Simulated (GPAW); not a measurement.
# GaP (F-43m) in GPAW: notebook, part 2 of 2

GPAW 26.7.0. Earlier steps stand in the parts before.

## 3. Band structure, TASK, spin-orbit coupling, no magnetisation

run.py reads:

```python
import numpy as np
from ase.dft.bandgap import bandgap
from ase.io import write
from ase.spacegroup import crystal
from ase.units import GPa
from gpaw import GPAW, PW
from gpaw.spinorbit import soc_eigenstates

# Ga 4a
# P 4c
atoms = crystal(['Ga', 'P'],
                basis=[[0.0, 0.0, 0.0],
                       [0.25, 0.25, 0.25]],
                spacegroup=216, setting=1,  # F-43m
                cellpar=[5.4505, 5.4505, 5.4505, 90.0, 90.0, 90.0],
                primitive_cell=True)

calc = GPAW(mode=PW(600),
            xc='MGGA_X_TASK+LDA_C_PW',
            kpts={'size': (8, 8, 8), 'gamma': True},
            occupations={'name': 'fermi-dirac', 'width': 0.05},
            nbands=11,
            convergence={'density': 1e-05, 'energy': 1e-05},
            maxiter=150,
            txt='gpaw.txt')
atoms.calc = calc
energy = atoms.get_potential_energy()
forces = atoms.get_forces()
stress = atoms.get_stress()
calc.write('gs.gpw')
write('result.traj', atoms)
print(f'Energy: {energy:.6f} eV')
print('Forces (eV/A):')
print(forces.round(4))
print('Stress (GPa):', (stress / GPa).round(3))
print('Fermi level:', round(calc.get_fermi_level(), 4), 'eV')
print(f'Gap: {bandgap(calc)[0]:.4f} eV, direct: {bandgap(calc, direct=True)[0]:.4f} eV')

path = atoms.cell.bandpath('GXWKGLUWLK,UX', npoints=80, eps=1e-4)
bs_calc = calc.fixed_density(kpts=path, symmetry='off', nbands=21,
                             convergence={'bands': 'CBM+6.0', 'eigenstates': 1e-6}, txt='bands.txt')
bs = bs_calc.band_structure()
bs.write('bs.json')
print(f'Gap on the path: {bandgap(bs_calc)[0]:.4f} eV')

soc = soc_eigenstates(bs_calc, theta=0, phi=0, ignore_xc_potential=True)
np.savetxt('soc_bands.dat', soc.eigenvalues(), fmt='%.4f')
mesh = soc_eigenstates('gs.gpw', theta=0, phi=0, ignore_xc_potential=True)
np.savetxt('soc_mesh.dat', mesh.eigenvalues(), fmt='%.4f')
print('Fermi level with spin-orbit coupling:', round(mesh.fermi_level, 4), 'eV')
```

Potentials or basis: GPAW PAW data sets (gpaw-data 1.2.1), pw.

Launch:

```console
$ OMP_NUM_THREADS=1 python run.py
```

gpaw.txt:

```text
__  _  _
 | _ |_)|_||  |
 |__||  | ||/\| - 26.7.0

Input parameters:
  mode=PW(ecut=600.0),
  convergence={'density': 1e-05, 'energy': 1e-05},
  kpts=MonkhorstPack(size=(8, 8, 8), gamma=True),
  maxiter=150,
  nbands=11,
  occupations=Occupations(name='fermi-dirac', width=0.05),
  xc=XC(name='MGGA_X_TASK+LDA_C_PW')

Diagonalizing LCAO Hamiltonian
Converting LCAO to pw mode

           P

       Ga

Atoms  # Å, Bohr magnetons
|   | symbol |        x |        y |        z |    initial magnetic moments |
|---|--------|----------|----------|----------|-----------------------------|
| 0 |     Ga | 0.000000 | 0.000000 | 0.000000 | ( 0.0000,  0.0000,  0.0000) |
| 1 |      P | 1.362625 | 1.362625 | 1.362625 | ( 0.0000,  0.0000,  0.0000) |

Unit cell  # Å
| periodic |        x |        y |        z |  lengths |    angles |
|----------|----------|----------|----------|----------|-----------|
|      yes | 0.000000 | 2.725250 | 2.725250 | 3.854086 | 60.000000 |
|      yes | 2.725250 | 0.000000 | 2.725250 | 3.854086 | 60.000000 |
|      yes | 2.725250 | 2.725250 | 0.000000 | 3.854086 | 60.000000 |

Number of symmetries: 24
Symmetry operations  # r_c * U_cc + t_c -> r_c
|    | kind |            matrix            |
|----|------|------------------------------|
|  0 |  E   |  1, 0, 0,  0, 1, 0,  0, 0, 1 |
|  1 |  σ   |  1, 0, 0,  0, 0, 1,  0, 1, 0 |
|  2 |  σ   |  1, 0,-1,  0, 1,-1,  0, 0,-1 |
|  3 |  C3  |  1, 0,-1,  0, 0,-1,  0, 1,-1 |
|  4 |  C3  |  1,-1, 0,  0,-1, 1,  0,-1, 0 |
|  5 |  σ   |  1,-1, 0,  0,-1, 0,  0,-1, 1 |
|  6 |  σ   |  0, 1, 0,  1, 0, 0,  0, 0, 1 |
|  7 |  C3  |  0, 1, 0,  0, 0, 1,  1, 0, 0 |
|  8 |  C2  |  0, 1,-1,  1, 0,-1,  0, 0,-1 |
|  9 |  S4  |  0, 1,-1,  0, 0,-1,  1, 0,-1 |
| 10 |  C3  |  0, 0, 1,  1, 0, 0,  0, 1, 0 |
| 11 |  σ   |  0, 0, 1,  0, 1, 0,  1, 0, 0 |
| 12 |  S4  |  0, 0,-1,  1, 0,-1,  0, 1,-1 |
| 13 |  C3  |  0, 0,-1,  0, 1,-1,  1, 0,-1 |
| 14 |  S4  |  0,-1, 1,  1,-1, 0,  0,-1, 0 |
| 15 |  C2  |  0,-1, 1,  0,-1, 0,  1,-1, 0 |
| 16 |  C3  |  0,-1, 0,  1,-1, 0,  0,-1, 1 |
| 17 |  S4  |  0,-1, 0,  0,-1, 1,  1,-1, 0 |
| 18 |  S4  | -1, 1, 0, -1, 0, 1, -1, 0, 0 |
| 19 |  C3  | -1, 1, 0, -1, 0, 0, -1, 0, 1 |
| 20 |  C3  | -1, 0, 1, -1, 1, 0, -1, 0, 0 |
| 21 |  S4  | -1, 0, 1, -1, 0, 0, -1, 1, 0 |
| 22 |  σ   | -1, 0, 0, -1, 1, 0, -1, 0, 1 |
| 23 |  C2  | -1, 0, 0, -1, 0, 1, -1, 1, 0 |

BZ-sampling:
  Number of BZ points: 512
  Number of IBZ points: 29

  Monkhorst-Pack size: [8, 8, 8]
  Monkhorst-Pack shift: [0.0625, 0.0625, 0.0625]

K-points  # in reciprocal-cell coordinates
|     |                                coordinates |     weight |
|-----|--------------------------------------------|------------|
[... 91 lines left out ...]

density mixing:
  MSR1-Mixer
  Pratt-step length: 0.05
  Maximum mixing coefficient: 0.75
  Old densities: 10
  SVD Regularization: 0.005
  Good broyden scale: 1.0
  Trust region scale: 1.0
  Backstep threshold: 4.0
  History deletion threshold: 6.0
  Fourier metric: weight=20.0, sigma=0.015

occupation numbers:
  Fermi-Dirac:
    width: 0.0500  # eV

poisson solver:
  ecut: 4800.0  # eV

xc functional:
  name: MGGA_X_TASK+LDA_C_PW with 2 nearest neighbor stencil

convergence criteria:
- Maximum integral of absolute [dens]ity change: 1e-05 electrons / valence electron
- Maximum [total energy] change in last 3 cyles: 1e-05 eV / valence electron
- Maximum integral of absolute [eigenst]ate change: 4e-08 eV^2 / valence electron
maximum number of iterations: 150

SCF iterations
|iter     | |      energy | eigst |  dens |
|---------|-|-------------|-------|-------|
|iter:   1| |   -0.839403 | -0.19 |       |
|iter:   2| |    3.556563 | -0.99 | -0.90 |
|iter:   3| |-18927.032448 | +3.69 | -0.87 |
|iter:   4| |    7.755444 | +1.98 | +1.36 |
|iter:   5| |    3.314663 | +0.49 | -0.65 |
|iter:   6| |    3.259508 | -1.61 | -1.36 |
|iter:   7| |    3.259510 | -3.13 | -1.85 |
|iter:   8| |    3.258764 | -4.03 | -2.36 |
|iter:   9| |    3.258711 | -4.97 | -2.76 |
|iter:  10| |    3.258707c| -6.50 | -3.27 |
|iter:  11| |    3.258706c| -7.05 | -3.69 |
|iter:  12| |    3.258706c| -7.90c| -4.07 |
|iter:  13| |    3.258706c| -7.49c| -4.40 |
|iter:  14| |    3.258706c| -7.67c| -4.71 |
|iter:  15| |    3.258706c| -8.63c| -5.40c|

Converged in 15 steps
Energy contributions relative to reference atoms: (reference = -62187.585188)

Energy contributions:
  Kinetic:          15.179236
  Coulomb:         -12.170334
  Zero:             -0.041571
  External:          0.000000
  Xc:                0.291375
  Entropy:          -0.000000
  Spinorbit:         0.000000
  ----------------------------
  Free energy:       3.258706
  Extrapolated:      3.258706

dipole moment: (-16.873375, -16.873375, -16.873375)  # |e|*Ang

Fermi level: 5.882
Eigenvalues  # (at kpt = [0.000, 0.000, 0.000])
| band index |      eig [eV] | occ [0-2] |
|------------|---------------|-----------|
|          0 |        -8.941 |     2.000 |
|          1 |         4.721 |     2.000 |
|          2 |         4.721 |     2.000 |
|          3 |         4.721 |     2.000 |
|          4 |         7.954 |     0.000 |
|          5 |         9.296 |     0.000 |
|          6 |         9.296 |     0.000 |
|          7 |         9.296 |     0.000 |
|          8 |        15.462 |     0.000 |
|          9 |        15.462 |     0.000 |
|         10 |        16.128 |     0.000 |

Gap: 2.429 eV
Transition (v -> c):
  (s=0, k=0, n=3, [0.00, 0.00, 0.00]) -> (s=0, k=12, n=4, [0.38, 0.38, 0.00])
Direct/indirect transitions are different
Direct gap: 3.232 eV
Transition at: (s=0, k=0, n=3, [0.00, 0.00, 0.00])

Forces  # eV/Ang
|       x |        y |       z |
|---------|----------|---------|
| 0.00000 | -0.00000 | 0.00000 |  # Ga   0
| 0.00000 |  0.00000 | 0.00000 |  # P    1

Stress tensor  # eV/Ang^3
|         x |         y |         z |
|-----------|-----------|-----------|
| -0.034786 |  0.000000 |  0.000000 |
|  0.000000 | -0.034786 | -0.000000 |
|  0.000000 | -0.000000 | -0.034786 |

# Writing to gs.gpw (mode='')
```

stdout:

```text
Energy: 3.258706 eV
Forces (eV/A):
[[ 0. -0.  0.]
 [ 0.  0.  0.]]
Stress (GPa): [-5.573 -5.573 -5.573 -0.     0.     0.   ]
Fermi level: 5.8824 eV
Gap: 2.4293 eV, direct: 3.2324 eV
Gap on the path: 2.3987 eV
Fermi level with spin-orbit coupling: 5.9496 eV
```

bands.txt:

```text
Diagonalizing LCAO Hamiltonian
Converting LCAO to pw mode
convergence criteria:
- Maximum integral of absolute [eigenst]ate change: 1e-06 eV^2 / valence electron
maximum number of iterations: 150

SCF iterations
|iter     | |      energy | eigst |  dens |
|---------|-|-------------|-------|-------|
[... 86 lines left out ...]
         [0.40277778, 0.40277778, 0.69444444],
         [0.38888889, 0.38888889, 0.72222222],
         [0.375     , 0.375     , 0.75      ],
         [0.625     , 0.25      , 0.625     ],
         [0.59375   , 0.1875    , 0.59375   ],
         [0.5625    , 0.125     , 0.5625    ],
         [0.53125   , 0.0625    , 0.53125   ],
         [0.5       , 0.        , 0.5       ]])),
  maxiter=150,
  nbands=21,
  occupations=Occupations(name='fermi-dirac', width=0.05),
  symmetry=Symmetry(point_group=False, time_reversal=False),
  xc=XC(name='MGGA_X_TASK+LDA_C_PW')
```

Results:

| Property | Result |
| --- | --- |
| Free energy | 3.2587 eV |
| Pressure | 5.6 GPa |
| Band gap on the k mesh | 2.40 eV, indirect (least direct gap 3.21 eV) |
| Band gap along the path | 2.37 eV, indirect (least direct gap 3.21 eV) |

Levels at the corners of the path, in eV from the valence-band top:
```csv
point,band 4,band 5,band 6,band 7,band 8,band 9,band 10,band 11,band 12,band 13
Γ,-0.08,0.00,0.00,0.00,0.00,3.21,3.21,4.43,4.43,4.61
X,-7.32,-3.01,-3.01,-2.98,-2.98,2.54,2.54,2.56,2.56,12.18
W,-7.06,-3.94,-3.92,-3.72,-3.67,5.74,5.77,5.78,5.78,7.30
K,-7.06,-4.29,-4.27,-2.52,-2.52,3.02,3.03,5.82,5.83,9.47
Γ,-0.08,0.00,0.00,0.00,0.00,3.21,3.21,4.43,4.43,4.61
L,-7.17,-1.31,-1.31,-1.24,-1.24,2.62,2.62,5.47,5.47,5.54
U,-7.06,-4.29,-4.27,-2.52,-2.52,3.02,3.03,5.82,5.83,9.47
W,-7.06,-3.94,-3.92,-3.72,-3.67,5.74,5.77,5.78,5.78,7.30
L,-7.17,-1.31,-1.31,-1.24,-1.24,2.62,2.62,5.47,5.47,5.54
K,-7.06,-4.29,-4.27,-2.52,-2.52,3.02,3.03,5.82,5.83,9.47
U,-7.06,-4.29,-4.27,-2.52,-2.52,3.02,3.03,5.82,5.83,9.47
X,-7.32,-3.01,-3.01,-2.98,-2.98,2.54,2.54,2.56,2.56,12.18
```

Caveat: the data sets keep Ga 3d, Li 1s and Be 1s frozen, and some such compounds lay over 1.5 % in volume off other programs; spin-orbit coupling was added after a scalar SCF, so levels and gaps hold it while energy, forces, pressure and moments don't; this program's spin-orbit splittings come out too wide for heavy elements; the PAW data sets were made with another functional, which shifts forces and pressure a little.

## 4. Equation of state, OLYP

run.py reads:

```python
from ase.eos import EquationOfState
from ase.io import Trajectory, read
from ase.units import GPa
from gpaw import GPAW, PW, setup_paths

setup_paths.insert(0, '.')

atoms = read('GaP.cif')

traj = Trajectory('eos.traj', 'w')
volumes, energies = [], []
for x in [0.94, 0.96, 0.98, 1.0, 1.02, 1.04, 1.06]:
    a = atoms.copy()
    a.set_cell(atoms.cell * x**(1 / 3), scale_atoms=True)
    calc = GPAW(mode=PW(600),
                xc='GGA_X_OPTX+GGA_C_LYP',
                kpts={'size': (8, 8, 8), 'gamma': True},
                occupations={'name': 'fermi-dirac', 'width': 0.05},
                nbands=11,
                convergence={'density': 1e-05, 'energy': 1e-05},
                eigensolver='davidson',
                maxiter=150,
                txt=f'eos-{x:.2f}.txt')
    a.calc = calc
    energies.append(a.get_potential_energy(force_consistent=True))
    volumes.append(a.get_volume())
    p = -a.get_stress()[:3].mean() / GPa
    calc.write(f'eos-{x:.2f}.gpw')
    traj.write(a)
    print(f'{x:.2f} {volumes[-1]:10.4f} A^3 {energies[-1]:14.6f} eV {p:9.3f} GPa', flush=True)

v0, e0, B = EquationOfState(volumes, energies, eos='birchmurnaghan').fit()
print(f'V0 = {v0:.4f} A^3, E0 = {e0:.6f} eV, B0 = {B / GPa:.2f} GPa')
```

GaP.cif reads:

```cif
data_GaP
_cell_length_a 3.85408551
_cell_length_b 3.85408551
_cell_length_c 3.85408551
_cell_angle_alpha 60.00000000
_cell_angle_beta 60.00000000
_cell_angle_gamma 60.00000000
_space_group_name_H-M_alt 'P1'
_space_group_name_Hall 'P 1'
_space_group_IT_number 1
loop_
_space_group_symop_operation_xyz
'x,y,z'
loop_
_atom_site_label
_atom_site_type_symbol
_atom_site_symmetry_multiplicity
_atom_site_Wyckoff_symbol
_atom_site_fract_x
_atom_site_fract_y
_atom_site_fract_z
_atom_site_occupancy
Ga1 Ga 1 a 0.0000000000 0.0000000000 0.0000000000 1
P1 P 1 a 0.7500000000 0.7500000000 0.7500000000 1
```

Potentials or basis: PAW data sets generated in the run's folder for this functional, pw.

Launch:

```console
$ gpaw-setup -f GGA_X_OPTX+GGA_C_LYP Ga P
$ OMP_NUM_THREADS=1 python run.py
```

Results (log left out):

| Quantity | Value |
| --- | --- |
| Equilibrium volume | 21.62 Å³/atom (rough: see the caveat) |
| Bulk modulus | 74 GPa (rough) |

Energy against volume, from the lowest point:
| volume (Å³/atom) | energy (meV/atom) |
| --- | --- |
| 19.026 | 90.77 |
| 19.431 | 62.11 |
| 19.836 | 39.64 |
| 20.240 | 22.72 |
| 20.645 | 10.80 |
| 21.050 | 3.38 |
| 21.455 | 0.00 |

Caveat: the data sets keep Ga 3d, Li 1s and Be 1s frozen, and some such compounds lay over 1.5 % in volume off other programs; the minimum lies near or beyond the end of the volumes run.

## 5. The runs side by side

```csv
task,level,potentials or basis,spin,cutoff (eV),band path,band points,spin axis theta (degrees),spin axis phi (degrees),eigensolver,grid spacing,gap on the mesh (eV)
band structure,PBE,"GPAW PAW data sets (gpaw-data 1.2.1), fd",off,-,"GXWKGLUWLK,UX",80,-,-,-,0.2 Å,1.67
band structure,TASK,"GPAW PAW data sets (gpaw-data 1.2.1), pw","SOC, no magnetisation",600,"GXWKGLUWLK,UX",80,0,0,-,-,2.40
equation of state,OLYP,"PAW data sets generated in the run's folder for this functional, pw",off,600,-,-,-,-,davidson,-,-
```

Alike in all rows: cell as given; k mesh 8 × 8 × 8; smearing fermi-dirac 0.05 eV.

Caveats: the data sets keep Ga 3d, Li 1s and Be 1s frozen, and some such compounds lay over 1.5 % in volume off other programs (some runs); the real-space grid adds noise to forces (some runs); spin-orbit coupling was added after a scalar SCF, so levels and gaps hold it while energy, forces, pressure and moments don't (some runs); this program's spin-orbit splittings come out too wide for heavy elements (some runs); the PAW data sets were made with another functional, which shifts forces and pressure a little (some runs); the minimum lies near or beyond the end of the volumes run (some runs).

Total energies depend on the potentials used, so only differences within one code and one set of settings carry meaning.

## 6. Against experiment

Step 2. A measured gap of GaP is 2.34 eV (indirect; 10 K; quoted in “Stacking defects in GaP nanowires: Electronic structure and optical properties”, 2018, arxiv:1810.01194); the calculated 1.62 eV misses it by -0.72 eV. Spin-orbit coupling on Ga is left out. The value is that of PBE, without temperature or zero-point motion. Semilocal functionals fall short of measured gaps as a rule.

Step 3. A measured gap of GaP is 2.34 eV (indirect; 10 K; quoted in “Stacking defects in GaP nanowires: Electronic structure and optical properties”, 2018, arxiv:1810.01194); the calculated 2.37 eV misses it by +0.03 eV. The value is that of TASK, without temperature or zero-point motion.
